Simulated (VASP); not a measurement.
Write the native input for VASP 6.6.1 that does the following.

* Task: relaxation of cell and atoms
* Functional: rev-vdW-DF2
* Potentials or basis: VASP PAW PBE potentials, release 64 (Cu, O)
* Cutoff: 600 eV
* k mesh: 6 × 6 × 6
* Occupations: fermi-dirac, width 0.05 eV
* Spin: no spin polarisation
* Further INCAR settings: ALGO = Normal; EDIFF = 1e-06; IBRION = 2; EDIFFG = -0.02; NSW = 40; ISIF = 3

The structure of Cu2O (Cuprite) lies in POSCAR:

```
Cu2O
1.0
    4.2600000000      0.0000000000      0.0000000000
    0.0000000000      4.2600000000      0.0000000000
    0.0000000000      0.0000000000      4.2600000000
Cu O
4 2
Direct
    0.7500000000      0.2500000000      0.7500000000
    0.7500000000      0.7500000000      0.2500000000
    0.2500000000      0.7500000000      0.7500000000
    0.2500000000      0.2500000000      0.2500000000
    0.5000000000      0.5000000000      0.5000000000
    0.0000000000      0.0000000000      0.0000000000
```

The input as run:

INCAR

```
  AGGAC = 0.0
  ALGO = Normal
  EDIFF = 1E-6
  EDIFFG = -0.02
  ENCUT = 600
  GGA = MK
  IBRION = 2
  ISIF = 3
  ISMEAR = -1
  LASPH = True
  LCHARG = False
  LREAL = False
  LUSE_VDW = True
  LWAVE = False
  NELM = 80
  NSW = 40
  PARAM1 = 0.1234
  PARAM2 = 0.711357
  PREC = Accurate
  SIGMA = 0.05
  ZAB_VDW = -1.8867
```

KPOINTS

```
k-points
0
Gamma
  6 6 6
```

Potentials or basis: VASP PAW PBE potentials, release 64 (Cu, O).

Launch:

```bash
$ cat potpaw_PBE.64/Cu/POTCAR potpaw_PBE.64/O/POTCAR > POTCAR
$ mpirun -np 1 vasp_std > vasp.out
```

Results of the run:

| Item | Value |
| --- | --- |
| Relaxed volume | 13.04 Å³/atom |
| Relaxed cell | a = 4.277 Å, b = 4.277 Å, c = 4.277 Å, α = 90.00°, β = 90.00°, γ = 90.00° |
| Space group after relaxing (to 0.05 Å) | Pn-3m (No. 224) |
| Energy gained by relaxing | 0.7 meV/atom |
| Ionic steps | 3 |
| Pressure after relaxing | 0.0 GPa |
| Band gap on the k mesh | 0.56 eV, direct |

Caveat: the PAW data sets were made with another functional, which shifts forces and pressure a little.

Run time: 5.1 min on 1 thread of Intel(R) Xeon(R) Platinum 8375C CPU @ 2.90GHz (Ice Lake), with other jobs on the host, peak memory 0.49 GiB.
